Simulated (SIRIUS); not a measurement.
# AlAs (Fm-3m) in SIRIUS: equation of state

How stiff is AlAs in PBEsol, and what volume does it want? The cell is scaled to several volumes.

Everything below comes from runs of SIRIUS 7.10.0. Logs are shortened: lines on timing, memory, paths and dates and some standing lists are left out, and cuts for length are marked. The log counts tension as positive stress, the text compression.

### 1 The crystal as given

The structure is cubic, space group Fm-3m (No. 225). Conventional cell: a = 5.297 Å, b = 5.297 Å, c = 5.297 Å, α = 90.00°, β = 90.00°, γ = 90.00°. Around As (site symmetry m-3m) lie 6 Al at 2.65 Å. Al (site symmetry m-3m) is surrounded by 6 As at 2.65 Å.

Measurements of this composition are mostly on another form, of space group No. 216.

### 2 Single point, PBEsol, 17.46 Å³/atom (volume scaled by 0.94)

Contents of sirius.json:

```json
{
  "control": {
    "processing_unit": "cpu",
    "verbosity": 2,
    "num_bands_to_print": 16,
    "print_forces": true,
    "print_stress": true
  },
  "parameters": {
    "electronic_structure_method": "pseudopotential",
    "xc_functionals": ["XC_GGA_X_PBE_SOL", "XC_GGA_C_PBE_SOL"],
    "gk_cutoff": 9.2,
    "pw_cutoff": 18.4,
    "ngridk": [9, 9, 9],
    "shiftk": [0, 0, 0],
    "smearing": "fermi_dirac",
    "smearing_width": 0.0018374661,
    "num_bands": 16,
    "num_mag_dims": 0,
    "num_dft_iter": 100,
    "energy_tol": 1e-08,
    "density_tol": 1e-06
  },
  "iterative_solver": {
    "type": "davidson",
    "min_tolerance": 1e-09,
    "tolerance_scale": [0.1, 0.25]
  },
  "mixer": {
    "type": "anderson",
    "beta": 0.7,
    "max_history": 8
  },
  "settings": {
    "tol_ne": 1e-10,
    "pseudo_grid_cutoff": 6.5
  },
  "unit_cell": {
    "lattice_vectors": [
      [0.0, 0.707106781187, 0.707106781187],
      [0.707106781187, 0.0, 0.707106781187],
      [0.707106781187, 0.707106781187, 0.0]
    ],
    "lattice_vectors_scale": 6.9334477156,
    "atom_coordinate_units": "lattice",
    "atom_types": ["As", "Al"],
    "atom_files": {
      "As": "As.json",
      "Al": "Al.json"
    },
    "atoms": {
      "As": [
        [0.0, 0.0, 0.0]
      ],
      "Al": [
        [0.5, 0.5, 0.5]
      ]
    }
  }
}
```

Potentials or basis: PseudoDojo 0.4.1 PBEsol standard (scalar relativistic).

On the command line:

```console
$ upf_to_json As.upf
$ upf_to_json Al.upf
$ OMP_NUM_THREADS=1 sirius.scf --input=sirius.json --output=out.json --task=0
```

The log of the run:

```text
[info] SIRIUS version : 7.10.0
[info] number of MPI ranks           : 1
[info] MPI grid                      : 1 1
[info] maximum number of OMP threads : 1
[fft] FFT context for density and potential
[fft] =====================================
[fft]   comm size                             : 1
[fft]   plane wave cutoff                     : 18.4
[fft]   grid size                             : 45 45 45   total : 91125
[fft]   grid limits                           : -22 22   -22 22   -22 22
[fft]   number of G-vectors within the cutoff : 12467
[fft]   local number of G-vectors             : 12467
[fft]   number of G-shells                    : 689
[fft] FFT context for coarse grid
[fft] =====================================
[fft]   comm size                             : 1
[fft]   plane wave cutoff                     : 18.4
[fft]   grid size                             : 45 45 45   total : 91125
[fft]   grid limits                           : -22 22   -22 22   -22 22
[fft]   number of G-vectors within the cutoff : 12467
[fft]   local number of G-vectors             : 12467
[fft]   number of G-shells                    : 689
[unit cell] lattice vectors
[unit cell]   a1 :       0.0000000000      4.9026878967      4.9026878967
[unit cell]   a2 :       4.9026878967      0.0000000000      4.9026878967
[unit cell]   a3 :       4.9026878967      4.9026878967      0.0000000000
[unit cell] reciprocal lattice vectors
[unit cell]   b1 :      -0.6407898524      0.6407898524      0.6407898524
[unit cell]   b2 :       0.6407898524     -0.6407898524      0.6407898524
[unit cell]   b3 :       0.6407898524      0.6407898524     -0.6407898524
[unit cell] unit cell volume :       235.68543085 [a.u.^3]
[unit cell] 1/sqrt(omega)    :         0.06513788
[unit cell] MT volume        :         0.00000000 ( 0.00%)
[unit cell] IT volume        :       235.68543085 (100.00%)
[unit cell] number of atom types : 2
[unit cell] type id : 0 symbol : As mt_radius :  13.410000 num_atoms : 1
[unit cell] type id : 1 symbol : Al mt_radius :  18.750000 num_atoms : 1
[unit cell] total number of atoms : 2
[unit cell] number of symmetry classes : 2
[unit cell] number of PAW atoms : 0
[unit cell] atom id  type id  class id             position                      vector_field
[unit cell] ------------------------------------------------------------------------------------------
[unit cell]      0        0        0      0.00000   0.00000   0.00000      0.00000   0.00000   0.00000
[unit cell]      1        1        1      0.50000   0.50000   0.50000      0.00000   0.00000   0.00000
[unit cell] atom id         position (Cartesian, a.u.)
[unit cell] ---------------------------------------------
[unit cell]      0       0.000000    0.000000    0.000000
[unit cell]      1       4.902688    4.902688    4.902688
[unit cell] class id : 0 atom id : 0
[unit cell] class id : 1 atom id : 1
[unit cell] minimum bond length:     4.902688
[unit cell] total number of pseudo wave-functions: 13
[sym] space group number   : 225
[sym] international symbol : Fm-3m
[sym] Hall symbol          : -F 4 2 3
[sym] space group transformation matrix :
[sym]   0.0000  0.5000  0.5000
[sym]   0.5000  0.0000  0.5000
[sym]   0.5000  0.5000  0.0000
[sym] space group origin shift :
[sym]   0.0000  0.0000  0.0000
[sym] number of space group operations  : 48
[sym] number of magnetic group operations : 48
[sym] metric tensor error: 0.0000e+00
[sym] rotation matrix error: 3.9874e-17
[sym] symmetry operations
[... list of symmetry operations ...]
[atom type] label          : As
[atom type] --------------------------------------------------------------------------------
[atom type] symbol         : As
[atom type] name           :
[atom type] zn             : 15
[atom type] mass           : 0
[... 260 lines left out ...]
[find] bands are converged : true
[find] iterative solver converged : false
[find] +------------------------------+
[find] | SCF iteration  10 out of 100|
[find] +------------------------------+
[diagonalize] iterative solver tolerance (occupied, empty): 1.16546e-09 1.16546e-09
[diagonalize] average number of iterations: 2.97143
[diagonalize] Lowest band energies
[diagonalize] ik:    0   -0.913849   -0.913849   -0.913332   -0.913332   -0.913332   -0.124317    0.385139    0.385139    0.385139    0.463688    0.595471    0.595471    0.595471    0.687049    0.687049    0.687049
[diagonalize] ik:    1   -0.913849   -0.913849   -0.913327   -0.913320   -0.913320   -0.117801    0.325972    0.381206    0.381206    0.497187    0.601107    0.604716    0.604716    0.627857    0.627857    0.672102
[diagonalize] ik:    2   -0.913849   -0.913849   -0.913315   -0.913287   -0.913287   -0.098765    0.239953    0.373272    0.373272    0.501550    0.558730    0.558730    0.633081    0.660942    0.662071    0.662071
[diagonalize] ik:    3   -0.913852   -0.913852   -0.913302   -0.913248   -0.913248   -0.069602    0.161839    0.366910    0.366910    0.491505    0.518106    0.518106    0.605865    0.729977    0.729977    0.737486
[diagonalize] ik:    4   -0.913855   -0.913855   -0.913293   -0.913222   -0.913222   -0.040131    0.107030    0.364015    0.364015    0.485829    0.496492    0.496492    0.588231    0.812978    0.812978    0.818849
[diagonalize] ...
[diagonalize] ik:   30   -0.913892   -0.913814   -0.913279   -0.913242   -0.913164   -0.011082    0.143585    0.213199    0.277063    0.452581    0.548789    0.652106    0.680338    0.729289    0.790704    0.861125
[diagonalize] ik:   31   -0.913882   -0.913823   -0.913284   -0.913240   -0.913187   -0.028848    0.158475    0.223443    0.302377    0.474734    0.523875    0.620719    0.681724    0.762563    0.765975    0.813541
[diagonalize] ik:   32   -0.913931   -0.913779   -0.913368   -0.913169   -0.913140   -0.010659    0.163091    0.233064    0.250027    0.381761    0.503608    0.666261    0.792588    0.799293    0.859539    0.895671
[diagonalize] ik:   33   -0.913915   -0.913793   -0.913329   -0.913201   -0.913141   -0.002998    0.171884    0.184356    0.252535    0.419405    0.562379    0.614268    0.730659    0.778059    0.850014    0.916009
[diagonalize] ik:   34   -0.913903   -0.913804   -0.913290   -0.913244   -0.913140   -0.004320    0.168250    0.205964    0.221904    0.477848    0.548210    0.604487    0.678064    0.808692    0.815605    0.939378
[find] Charges and magnetic moments
[find] --------------------------------------------------------------------------------
[find] total charge          : 18.000000
[find] Energy
[find] --------------------------------------------------------------------------------
[find] valence_eval_sum               :      -7.70802606
[find] <rho|V^{XC}>                   :     -17.12663323
[find] <rho|E^{XC}>                   :     -24.64258252
[find] <mag|B^{XC}>                   :       0.00000000
[find] <rho|V^{H}>                    :      66.67472923
[find] one-electron contribution      :     -57.25612206 (Ha),    -114.51224412 (Ry)
[find] hartree contribution           :      33.33736461
[find] xc contribution                :     -24.64258252
[find] ewald contribution             :     -59.70876128
[find] PAW contribution               :       0.00000000
[find] smearing (-TS)                 :      -0.00017843
[find] SCF correction                 :       0.00000046
[find] Total energy                   :    -108.27010078 (Ha),    -216.54020156 (Ry)
[find] Free energy (E-TS)             :    -108.27027921 (Ha),    -216.54055841 (Ry)
[find] band gap (eV)                  :       0.00000000
[find] Efermi                         :       0.37640611
[find] iteration : 10, RMS : 2.402424107663e-08, energy difference : -1.374615976601e-10
[find] Hartree energy of density residual : 1.553559027534e-13
[find] bands are converged : true
[find] iterative solver converged : true
[find] converged after 11 SCF iterations!
[find] Charges and magnetic moments
[find] --------------------------------------------------------------------------------
[find] total charge          : 18.000000
[find] Energy
[find] --------------------------------------------------------------------------------
[find] valence_eval_sum               :      -7.70802606
[find] <rho|V^{XC}>                   :     -17.12663323
[find] <rho|E^{XC}>                   :     -24.64258252
[find] <mag|B^{XC}>                   :       0.00000000
[find] <rho|V^{H}>                    :      66.67472923
[find] one-electron contribution      :     -57.25612206 (Ha),    -114.51224412 (Ry)
[find] hartree contribution           :      33.33736461
[find] xc contribution                :     -24.64258252
[find] ewald contribution             :     -59.70876128
[find] PAW contribution               :       0.00000000
[find] smearing (-TS)                 :      -0.00017843
[find] SCF correction                 :       0.00000046
[find] Total energy                   :    -108.27010078 (Ha),    -216.54020156 (Ry)
[find] Free energy (E-TS)             :    -108.27027921 (Ha),    -216.54055841 (Ry)
[find] band gap (eV)                  :       0.00000000
[find] Efermi                         :       0.37640611
[ground_state] === stress tensor components [kbar] ===
[ground_state] === stress_kin ===
[ground_state] -64116.899236    0.000000    0.000000
[ground_state]     0.000000-64116.899236   -0.000000
[ground_state]     0.000000   -0.000000-64116.899236
[ground_state] === stress_har ===
[ground_state] -13871.865810    0.000000   -0.000000
[ground_state]     0.000000-13871.865810   -0.000000
[ground_state]    -0.000000   -0.000000-13871.865810
[ground_state] === stress_ewald ===
[ground_state] 24845.152990   -0.000000    0.000000
[ground_state]    -0.00000024845.152990    0.000000
[ground_state]     0.000000    0.00000024845.152990
[ground_state] === stress_vloc ===
[ground_state]  -157.925527    0.000000    0.000000
[ground_state]     0.000000 -157.925527   -0.000000
[ground_state]     0.000000   -0.000000 -157.925527
[ground_state] === stress_xc ===
[ground_state] -9211.616015    0.000000    0.000000
[ground_state]     0.000000-9211.616015   -0.000000
[ground_state]     0.000000   -0.000000-9211.616015
[ground_state] === stress_core ===
[ground_state] 16523.675370   -0.000000   -0.000000
[ground_state]    -0.00000016523.675370    0.000000
[ground_state]    -0.000000    0.00000016523.675370
[ground_state] === stress_nonloc ===
[ground_state] 45958.919842   -0.000000    0.000000
[ground_state]    -0.00000045958.919842    0.000000
[ground_state]     0.000000    0.00000045958.919842
[ground_state] === stress_us_nl ===
[ground_state] 45958.919842   -0.000000    0.000000
[ground_state]    -0.00000045958.919842    0.000000
[ground_state]     0.000000    0.00000045958.919842
[ground_state] === stress_total ===
[ground_state]   -30.558384    0.000000    0.000000
[ground_state]     0.000000  -30.558384   -0.000000
[ground_state]     0.000000   -0.000000  -30.558384
[ground_state] ==== total Forces in Ha/bohr =====
[ground_state] atom:    0, force:       0.0000000      0.0000000      0.0000000
[ground_state] atom:    1, force:       0.0000000      0.0000000      0.0000000
[ground_state] ==== ultrasoft contribution from Qij =====
[ground_state] atom:    0, force:       0.0000000      0.0000000      0.0000000
[ground_state] atom:    1, force:       0.0000000      0.0000000      0.0000000
[ground_state] ==== non-local contribution from Beta-projector =====
[ground_state] atom:    0, force:       0.0000000      0.0000000      0.0000000
[ground_state] atom:    1, force:       0.0000000      0.0000000      0.0000000
[ground_state] ==== contribution from local potential =====
[ground_state] atom:    0, force:       0.0000000      0.0000000      0.0000000
[ground_state] atom:    1, force:       0.0000000      0.0000000      0.0000000
[ground_state] ==== contribution from core density =====
[ground_state] atom:    0, force:       0.0000000      0.0000000      0.0000000
[ground_state] atom:    1, force:       0.0000000      0.0000000      0.0000000
[ground_state] ==== Ewald forces from ions =====
[ground_state] atom:    0, force:       0.0000000      0.0000000      0.0000000
[ground_state] atom:    1, force:       0.0000000      0.0000000      0.0000000
[~DFT_ground_state] local op. applied: 14706
[~DFT_ground_state] evp. work count: 3684.43
[~DFT_ground_state] number of iterative solver steps: 1335
```

It took 47 s on 1 thread of Arm Neoverse V1, shared host; peak memory 0.4 GiB.

What came out:

```
Free energy            : -2946.1844 eV
Pressure               : 3.1 GPa
Band gap on the k mesh : none (metal or under the smearing width)
```

### 3 Single point, PBEsol, 17.83 Å³/atom (volume scaled by 0.96)

Changes to sirius.json since step 2:

```diff
@@ -43,3 +43,3 @@
     ],
-    "lattice_vectors_scale": 6.9334477156,
+    "lattice_vectors_scale": 6.982276421,
     "atom_coordinate_units": "lattice",
```

Potentials or basis: PseudoDojo 0.4.1 PBEsol standard (scalar relativistic).

On the command line:

```console
$ upf_to_json As.upf
$ upf_to_json Al.upf
$ OMP_NUM_THREADS=1 sirius.scf --input=sirius.json --output=out.json --task=0
```

Run time: 48 s. Hardware: 1 thread of Arm Neoverse V1, shared host; peak memory 0.39 GiB.

Results (log left out):

- Free energy: -2946.1937 eV
- Pressure: 1.0 GPa
- Band gap on the k mesh: none (metal or under the smearing width)

### 4 Single point, PBEsol, 18.21 Å³/atom (volume scaled by 0.98)

Changes to sirius.json since step 3:

```diff
@@ -43,3 +43,3 @@
     ],
-    "lattice_vectors_scale": 6.982276421,
+    "lattice_vectors_scale": 7.0304315732,
     "atom_coordinate_units": "lattice",
```

On the command line:

```console
$ upf_to_json As.upf
$ upf_to_json Al.upf
$ OMP_NUM_THREADS=1 sirius.scf --input=sirius.json --output=out.json --task=0
```

Run time: 48 s. Hardware: 1 thread of Arm Neoverse V1, shared host; peak memory 0.39 GiB.

The run converged. Its results:

```
Free energy            : -2946.1938 eV
Pressure               : -0.9 GPa
Band gap on the k mesh : none (metal or under the smearing width)
```

[end of part 1 of 2]
